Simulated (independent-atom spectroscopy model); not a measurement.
**X-ray fluorescence of Hf₂CN**

Material: Hf₂CN, density 13.281 g/cm³ (from a DFT-relaxed cell). Calculated with the Sherman equation for a thick sample under monochromatic light: primary fluorescence only, ideal detector. Only a fixed set of main lines is modelled (Kα, Kβ; from Sc Lℓ, Lη, Lα, Lβ1-4,6,15, Lγ1-3; from Gd Mα and Mβ, which are rough), and Siegbahn partners within 80 eV are merged at their weighted mean. Lines under 1 keV or 0.3 % are left out.

Conditions: 30 keV photons, incidence 90°, take-off 30° from the surface.

```
energy (keV)  assignment  relative intensity  depth (μm)
       1.645    Hf Mα1,2                 2.6        0.31
       1.699       Hf Mβ                0.41        0.16
       6.960       Hf Lℓ                 3.4         1.7
       7.893    Hf Lα1,2               100.0         2.3
       8.139       Hf Lη                 1.9         2.5
       8.905      Hf Lβ4                21.7         3.1
       9.023      Hf Lβ6                 1.5         3.2
       9.023      Hf Lβ1                90.1         3.2
       9.163      Hf Lβ3                30.0         3.3
       9.346   Hf Lβ2,15                25.8         3.5
      10.516      Hf Lγ1                 9.8         1.9
      10.866    Hf Lγ2,3                 6.2         1.5
```

The depth is the 1/e sampling depth of each line in this geometry.

No peak is listed for C, N: its lines are not excited, lie outside the range or fall under the cut.
